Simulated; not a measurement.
# CaC2 (I4/mmm): reference runs

How does CaC2 come out in PBE? The cell is run as given and disturbed.

Everything below comes from runs of the program. Logs are shortened: lines on timing, memory, paths and dates and some standing lists are left out, and cuts for length are marked.

**1. Starting point**

Symmetry: I4/mmm, No. 139, tetragonal system. Conventional cell: a = 3.869 Å, b = 3.869 Å, c = 6.404 Å, α = 90.00°, β = 90.00°, γ = 90.00°. Ca (site symmetry 4/mmm) has 10 C at 2.58 to 2.81 Å as nearest neighbours. Around C (site symmetry 4mm) lie 1 C at 1.25 Å.

The cell comes from a database or a generator and needn't be the stable form of this composition.

**2. Single point, PBE**

The input, input.yaml:

```yaml
crystal:
  lattice:
    - [-1.9342985994, 1.9342985994, 3.2021112425]
    - [1.9342985994, -1.9342985994, 3.2021112425]
    - [1.9342985994, 1.9342985994, -3.2021112425]
  atoms:
    - { symbol: Ca, position: [0.0, 0.0, 0.0] }
    - { symbol: C, position: [0.40210728, 0.40210728, 0.0] }
    - { symbol: C, position: [0.59789272, 0.59789272, 0.0] }
hamiltonian:
  xc: pbe
  pseudopotentials: { kind: paw }
kpoints:
  mp_grid: { grid: [10, 10, 10] }
scf:
  occupations: { method: fermi_dirac, width: 0.05 }
output:
  forces: true
  stress: true
  eigenvalues: true
```

Potentials or basis: built-in PAW.

Run with:

```sh
$ dft run input.yaml --threads 2 --pin off --max-ram 5120MiB --backend cpu --events-out ev --progress --plain --runs-dir out
```

Output:

```text
Warning: RAYON_NUM_THREADS=2 ignored (pool sized by the plan → 2); use --threads N
Engine: dft, aarch64-unknown-linux-gnu
Pseudopotentials: kind: paw
Pseudopotential: Ca, paw, valence charge 10, recommended cutoff 420 eV (normal), Ca.paw
Pseudopotential: C, paw, valence charge 4, recommended cutoff 420 eV (normal), C.paw
Functional definition: PBE
  parameter kappa = 0.804
  parameter beta = 0.06672455060314922
  exchange = pbe_x(kappa = kappa, mu = beta*pi^2/3)
  correlation = pbe_c(beta = beta)
Crystal: 3 atoms, lattice volume = 47.923 Å³
Basis set: ecut = 420 eV, 943 PW (Γ), exchange–correlation on 60×60×60 points (8 copies of the dense FFT grid, shifted against one another)
Bands: 13, of which v1, the nominal top of the filled ones, is band 9 counted from 1 (8 counted from 0)
Symmetry: 16 space group operations
Space group: I4/mmm (ITA 139), of the structure as read, at distance tolerance 3.6e-5 Å
k-points: 102 of 1000
Non-local potential: Ca, projectors of the file, l = 0: 3, l = 1: 2, l = 2: 2
Non-local potential: C, projectors of the file, l = 0: 2, l = 1: 2, l = 2: 1
PAW form: soft (Blöchl's): semilocal exchange-correlation on the pseudo side does not see the compensation charge
PAW one-centre angular grid: Ca, 110 points (default); XC on 64 Gauss nodes
PAW one-centre angular grid: C, 110 points (default); XC on 64 Gauss nodes
Initial density: superposition of atomic densities (neutral atoms: chi_scale 0, normalization atom), corrected by the library's trained network
Initial wavefunctions: pseudopotential atomic-orbital guess
Functional: x = pbe(κ = 0.804, μ = 0.2195149727645171), c = pbe(β = 0.06672455060314922)
SCF iter   1: F=—  HF=-2318.702961 eV  |F-HF|=—  |Δ(HF+E_count)|=         —  Δρ=1.50e-3  dr2=5.85e-4  ethr=1.77e-3  ⟨swp⟩=6.0  Hψ=8440  notcnv=0
preconditioner: auto → none  [insulator: Δε(μ)=1.342 eV  Ē_g=15.495 eV  σ=0.050 eV  W_gap=1.00  n_scr=14 (ndim 8)  ℏωp=21.5 eV  f_vac=0.000  D(μ)=0.00/eV (n_scr^D=0)  ε∞_Penn≈2.9]
SCF iter   2: F=—  HF=-2318.704807 eV  |F-HF|=—  |Δ(HF+E_count)|=   1.85e-3  Δρ=9.50e-4  dr2=2.82e-4  ethr=3.25e-6  ⟨swp⟩=3.0  Hψ=3259  notcnv=0
SCF iter   3: F=—  HF=-2318.705464 eV  |F-HF|=—  |Δ(HF+E_count)|=   6.57e-4  Δρ=4.05e-4  dr2=2.70e-5  ethr=1.57e-6  ⟨swp⟩=2.0  Hψ=1734  notcnv=0
SCF iter   4: F=—  HF=-2318.705673 eV  |F-HF|=—  |Δ(HF+E_count)|=   2.09e-4  Δρ=8.79e-5  dr2=5.81e-6  ethr=1.50e-7  ⟨swp⟩=2.0  Hψ=1734  notcnv=0
SCF iter   5: F=—  HF=-2318.705674 eV  |F-HF|=—  |Δ(HF+E_count)|=   5.00e-7  Δρ=2.86e-5  dr2=6.18e-7  ethr=3.23e-8  ⟨swp⟩=2.2  Hψ=1823  notcnv=0
SCF iter   6: F=-2318.705674 eV  HF=-2318.705674 eV  |F-HF|=3.38e-10  |Δ(HF+E_count)|=   1.97e-7  Δρ=1.81e-6  dr2=1.48e-9  ethr=5.56e-10  ⟨swp⟩=3.8  Hψ=5955  notcnv=0
SCF 1 converged in 6 iterations: F = -2318.705674 eV  dr2 = 1.48e-9
SCF converged after 6 iterations
Free energy (F): -2318.705674 eV
Harris-Foulkes:  -2318.705674 eV  (|F-HF|=3.38e-10)
Internal energy: -2318.705674 eV  (E = F + TS)
E sigma→0 (E₀):  -2318.705674 eV
Entropy (-TS):   -0.000000 eV (-0.000 meV/atom)
Fermi energy:    5.628619 eV
--- Per-component energies (eV) ---
  E_band       = -151.571448
  E_kinetic    = 451.291260
  E_local      = -959.291502  (includes V_loc(G=0)·N_el)
  E_nonlocal   = 119.733467
  E_hartree    = 301.060064
  E_xc         = -232.301532
  E_vxc        = -288.589756  (∫ρ·V_xc dr)
  E_paw        = -1056.035564  (= ΣΔE_a)
  E_vpaw       = -76.835892  (= ΣTr[D̂ρ^β])
  E_aug_tail   = 0.000007  (compensation charges beyond the density's cutoff)
  E_ewald      = -943.161873
  E_smearing   = -0.000000  (= −TS)
  E_closure    = -0.000000  (closes the sum)
  Σ components = -2318.705674   (vs F -2318.705674, Δ=0.00e0)
--- Forces (eV/Å), atoms counted from 1 ---
  atom   1  Ca    -0.00000000     0.00000000     0.00000000
  atom   2  C     -0.00000000     0.00000000    -0.50560486
  atom   3  C     -0.00000000     0.00000000     0.50560486
  max |Σ_I F_I| component: 1.94e-16 eV/Å
--- Stress (GPa, compression-positive) ---
        0.618508       0.000000       0.000000
        0.000000       0.618508      -0.000000
        0.000000      -0.000000       1.683176
  P = ⅓ Tr σ = 0.9734 GPa (9.734 kbar)
--- Band table (eV; the first three rows and the last of 102) ---
  k-point 0: bands = ["-34.0757", "-15.0867", "-15.0867", "-14.9628", "-7.9243", "2.2805", "2.6525", "3.9862", "3.9862", "8.1764", "8.1764", "9.3300", "10.1637"]
  k-point 1: bands = ["-34.0742", "-15.1037", "-15.0940", "-14.9658", "-7.8610", "2.2291", "2.5320", "3.8094", "3.8930", "7.9206", "8.5766", "9.6494", "10.4369"]
  k-point 2: bands = ["-34.0701", "-15.1423", "-15.1132", "-14.9737", "-7.7252", "2.0651", "2.2769", "3.6575", "3.6966", "7.3538", "9.6302", "10.4466", "10.7775"]
  k-point 101: bands = ["-34.0677", "-15.1116", "-15.1116", "-15.0687", "-7.6528", "0.4074", "3.3637", "3.3637", "4.9174", "8.2352", "10.9272", "11.2451", "11.6436"]
```

Run time: 2.1 s. Hardware: 2 threads of Arm Neoverse V1, shared host; peak memory 0.34 GiB.

What came out:

```yaml
Free_energy: -2318.7057 eV
Pressure: 1.0 GPa
Largest_force: 0.506 eV/Å
Band_gap_on_the_k_mesh: 1.34 eV, indirect (least direct gap 2.37 eV)
```

Forces on the atoms (eV/Å):
```
Ca   0.000  0.000  0.000
C    0.000  0.000 -0.506
C    0.000  0.000  0.506
```

Stress tensor (GPa, compression positive):
```
0.62 0.00 0.00
0.00 0.62 0.00
0.00 0.00 1.68
```

**3. Single point, PBE (atoms moved at random, drawn with an rms of 0.05 Å)**

Edit input.yaml of step 2 so:

```diff
@@ -6,5 +6,5 @@
   atoms:
-    - { symbol: Ca, position: [0.0, 0.0, 0.0] }
-    - { symbol: C, position: [0.40210728, 0.40210728, 0.0] }
-    - { symbol: C, position: [0.59789272, 0.59789272, 0.0] }
+    - { symbol: Ca, position: [0.008337, 0.016771, 0.010438] }
+    - { symbol: C, position: [0.40709, 0.407186, -0.002408] }
+    - { symbol: C, position: [0.604547, 0.605812, 0.001341] }
 hamiltonian:
```

Potentials or basis: built-in PAW.

Run with:

```sh
$ dft run input.yaml --threads 2 --pin off --max-ram 5120MiB --backend cpu --events-out ev --progress --plain --runs-dir out
```

Output:

```text
Warning: RAYON_NUM_THREADS=2 ignored (pool sized by the plan → 2); use --threads N
Engine: dft, aarch64-unknown-linux-gnu
Pseudopotentials: kind: paw
Pseudopotential: Ca, paw, valence charge 10, recommended cutoff 420 eV (normal), Ca.paw
Pseudopotential: C, paw, valence charge 4, recommended cutoff 420 eV (normal), C.paw
Functional definition: PBE
  parameter kappa = 0.804
  parameter beta = 0.06672455060314922
  exchange = pbe_x(kappa = kappa, mu = beta*pi^2/3)
  correlation = pbe_c(beta = beta)
Crystal: 3 atoms, lattice volume = 47.923 Å³
Basis set: ecut = 420 eV, 943 PW (Γ), exchange–correlation on 60×60×60 points (8 copies of the dense FFT grid, shifted against one another)
Bands: 13, of which v1, the nominal top of the filled ones, is band 9 counted from 1 (8 counted from 0)
Symmetry: 1 space group operations
Space group: P1 (ITA 1), of the structure as read, at distance tolerance 3.6e-5 Å
k-points: 504 of 1000 (time reversal used)
Non-local potential: Ca, projectors of the file, l = 0: 3, l = 1: 2, l = 2: 2
Non-local potential: C, projectors of the file, l = 0: 2, l = 1: 2, l = 2: 1
PAW form: soft (Blöchl's): semilocal exchange-correlation on the pseudo side does not see the compensation charge
PAW one-centre angular grid: Ca, 110 points (default); XC on 64 Gauss nodes
PAW one-centre angular grid: C, 110 points (default); XC on 64 Gauss nodes
Initial density: superposition of atomic densities (neutral atoms: chi_scale 0, normalization atom), corrected by the library's trained network
Initial wavefunctions: pseudopotential atomic-orbital guess
Functional: x = pbe(κ = 0.804, μ = 0.2195149727645171), c = pbe(β = 0.06672455060314922)
SCF iter   1: F=—  HF=-2318.702026 eV  |F-HF|=—  |Δ(HF+E_count)|=         —  Δρ=1.52e-3  dr2=6.30e-4  ethr=1.77e-3  ⟨swp⟩=6.0  Hψ=41913  notcnv=0
preconditioner: auto → none  [insulator: Δε(μ)=1.334 eV  Ē_g=15.486 eV  σ=0.050 eV  W_gap=1.00  n_scr=14 (ndim 8)  ℏωp=21.5 eV  f_vac=0.000  D(μ)=0.00/eV (n_scr^D=0)  ε∞_Penn≈2.9]
SCF iter   2: F=—  HF=-2318.703801 eV  |F-HF|=—  |Δ(HF+E_count)|=   1.78e-3  Δρ=9.64e-4  dr2=3.01e-4  ethr=3.50e-6  ⟨swp⟩=3.1  Hψ=16196  notcnv=0
SCF iter   3: F=—  HF=-2318.704419 eV  |F-HF|=—  |Δ(HF+E_count)|=   6.18e-4  Δρ=4.25e-4  dr2=2.95e-5  ethr=1.67e-6  ⟨swp⟩=2.0  Hψ=8568  notcnv=0
SCF iter   4: F=—  HF=-2318.704619 eV  |F-HF|=—  |Δ(HF+E_count)|=   2.00e-4  Δρ=1.50e-4  dr2=6.04e-6  ethr=1.64e-7  ⟨swp⟩=2.0  Hψ=8563  notcnv=0
SCF iter   5: F=—  HF=-2318.704651 eV  |F-HF|=—  |Δ(HF+E_count)|=   3.15e-5  Δρ=4.84e-5  dr2=1.93e-6  ethr=3.36e-8  ⟨swp⟩=2.0  Hψ=8623  notcnv=0
SCF iter   6: F=—  HF=-2318.704652 eV  |F-HF|=—  |Δ(HF+E_count)|=   7.87e-7  Δρ=2.14e-5  dr2=4.16e-7  ethr=1.07e-8  ⟨swp⟩=2.3  Hψ=8551  notcnv=0
SCF iter   7: F=-2318.704651 eV  HF=-2318.704651 eV  |F-HF|=5.40e-9  |Δ(HF+E_count)|=   1.40e-7  Δρ=2.76e-6  dr2=6.34e-9  ethr=5.56e-10  ⟨swp⟩=6.0  Hψ=32689  notcnv=0
SCF 1 converged in 7 iterations: F = -2318.704651 eV  dr2 = 6.34e-9
SCF converged after 7 iterations
Free energy (F): -2318.704651 eV
Harris-Foulkes:  -2318.704651 eV  (|F-HF|=5.40e-9)
Internal energy: -2318.704651 eV  (E = F + TS)
E sigma→0 (E₀):  -2318.704651 eV
Entropy (-TS):   -0.000000 eV (-0.000 meV/atom)
Fermi energy:    5.626482 eV
--- Per-component energies (eV) ---
  E_band       = -151.494121
  E_kinetic    = 451.167639
  E_local      = -958.835439  (includes V_loc(G=0)·N_el)
  E_nonlocal   = 119.696186
  E_hartree    = 300.923076
  E_xc         = -232.275183
  E_vxc        = -288.556527  (∫ρ·V_xc dr)
  E_paw        = -1056.016600  (= ΣΔE_a)
  E_vpaw       = -76.812456  (= ΣTr[D̂ρ^β])
  E_aug_tail   = 0.000007  (compensation charges beyond the density's cutoff)
  E_ewald      = -943.364338
  E_smearing   = -0.000000  (= −TS)
  E_closure    = -0.000000  (closes the sum)
  Σ components = -2318.704651   (vs F -2318.704651, Δ=0.00e0)
--- Forces (eV/Å), atoms counted from 1 ---
  atom   1  Ca    -0.09873174    -0.01708413    -0.02740964
  atom   2  C      0.06607169     0.01739538    -0.29567063
  atom   3  C      0.03268191    -0.00030775     0.32304014
  max |Σ_I F_I| component: 4.01e-5 eV/Å
--- Stress (GPa, compression-positive) ---
        0.662687       0.015393       0.086111
        0.015393       0.679024       0.046853
        0.086112       0.046853       0.931111
  P = ⅓ Tr σ = 0.7576 GPa (7.576 kbar)
--- Band table (eV; the first three rows and the last of 504) ---
  k-point 0: bands = ["-34.0709", "-15.0822", "-15.0819", "-14.9586", "-7.9120", "2.2821", "2.6415", "3.9951", "3.9958", "8.1654", "8.1706", "9.3370", "10.1660"]
  k-point 1: bands = ["-34.0693", "-15.0992", "-15.0893", "-14.9616", "-7.8486", "2.2312", "2.5214", "3.8171", "3.9028", "7.9125", "8.5675", "9.6549", "10.4399"]
  k-point 2: bands = ["-34.0652", "-15.1378", "-15.1085", "-14.9695", "-7.7123", "2.0681", "2.2672", "3.6628", "3.7064", "7.3460", "9.6190", "10.4482", "10.7842"]
  k-point 503: bands = ["-34.0628", "-15.1072", "-15.1069", "-15.0646", "-7.6387", "0.3980", "3.3700", "3.3709", "4.9194", "8.2419", "10.9237", "11.2500", "11.6377"]
```

Run time: 16 s. Hardware: 2 threads of Arm Neoverse V1, shared host; peak memory 0.61 GiB.

What came out:

| Property | Result |
| --- | --- |
| Free energy | -2318.7047 eV |
| Pressure | 0.8 GPa |
| Largest force | 0.325 eV/Å |
| Band gap on the k mesh | 1.33 eV, indirect (least direct gap 2.36 eV) |

Forces on the atoms (eV/Å):
```
Ca  -0.099 -0.017 -0.027
C    0.066  0.017 -0.296
C    0.033  0.000  0.323
```

Levels at points of the mesh, in eV from the valence-band top:
```csv
k point,band 6,band 7,band 8,band 9,band 10,band 11,band 12,band 13
"(0.00, 0.00, 0.00)",-2.64,-2.28,-0.93,-0.92,3.24,3.25,4.42,5.25
"(0.00, 0.00, -0.50)",-3.08,-2.66,-1.52,-1.03,1.33,5.83,6.50,7.23
"(0.00, -0.50, 0.00)",-4.26,-2.31,-1.76,-0.79,4.86,5.93,6.15,6.34
"(0.00, -0.50, -0.50)",-4.24,-2.32,-1.76,-0.81,4.89,5.89,6.18,6.34
"(-0.50, 0.00, 0.00)",-4.26,-2.31,-1.76,-0.79,4.86,5.90,6.18,6.33
"(-0.50, 0.00, -0.50)",-4.24,-2.32,-1.76,-0.82,4.91,5.90,6.14,6.34
"(-0.50, -0.50, 0.00)",-3.08,-2.66,-1.52,-1.04,1.33,5.83,6.50,7.23
"(-0.50, -0.50, -0.50)",-4.52,-1.55,-1.55,0.00,3.32,6.00,6.33,6.72
```

A k mesh can miss the band edges.
